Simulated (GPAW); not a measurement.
Ag3Au:

```
Au Ag
1.0
     4.11109    0.00000    0.00000
     0.00000    4.11109    0.00000
     0.00000    0.00000    4.11109
Au Ag
1 3
Direct
  0.00000 0.00000 0.00000
  0.50000 0.50000 0.00000
  0.00000 0.50000 0.50000
  0.50000 0.00000 0.50000
```

The cell comes from a database or a generator and needn't be the stable form of this composition.

```yaml
Program: GPAW 26.7.0
Task: relaxation of cell and atoms
Functional: PBEsol
Dispersion: D3(BJ)+ATM
Potentials_or_basis: PAW data sets generated in the run's folder for this functional
Cutoff: 600 eV
Basis: pw
k_mesh: 6 × 6 × 6
Occupations: fermi-dirac, width 0.05 eV
Spin: no spin polarisation
```

At the start: pressure -8.2 GPa; volume 17.37 Å³/atom.

Problem. Where does the relaxation end?

Solution. Over 4 steps the energy falls by 30.4 meV/atom and the volume is 16.28 Å³/atom (-6.3 %); space group Pm-3m (No. 221, to 0.05 Å).

Step by step:
| step | energy change (eV) | largest force (eV/Å) | pressure (GPa) | volume (Å³) |
| --- | --- | --- | --- | --- |
| 1 | 0.0000 | 0.0000 | -8.19 | 69.48 |
| 2 | -0.0317 | 0.0000 | -7.21 | 68.82 |
| 3 | -0.1197 | 0.0000 | 1.26 | 64.54 |
| 4 | -0.1217 | 0.0000 | -0.14 | 65.13 |

Final structure:
```
Au Ag
1.0
     4.02331    0.00000    0.00000
     0.00000    4.02331    0.00000
     0.00000    0.00000    4.02331
Au Ag
1 3
Direct
  0.00000 0.00000 0.00000
  0.50000 0.50000 0.00000
  0.00000 0.50000 0.50000
  0.50000 0.00000 0.50000
```

Caveat: with these Cu and Au data sets, volumes or pressures lay over 1.5 % or 2 GPa off other programs in two to four cells of ten; the real-space grid changes only in steps as the cell moves; pairwise dispersion overbinds metals, which lowers pressure and volume.

Run time: the GPAW run behind this (4 atoms in its input) took 2.8 min of wall time on one thread of Arm Neoverse V2. The host was shared with other jobs, which can slow a run.
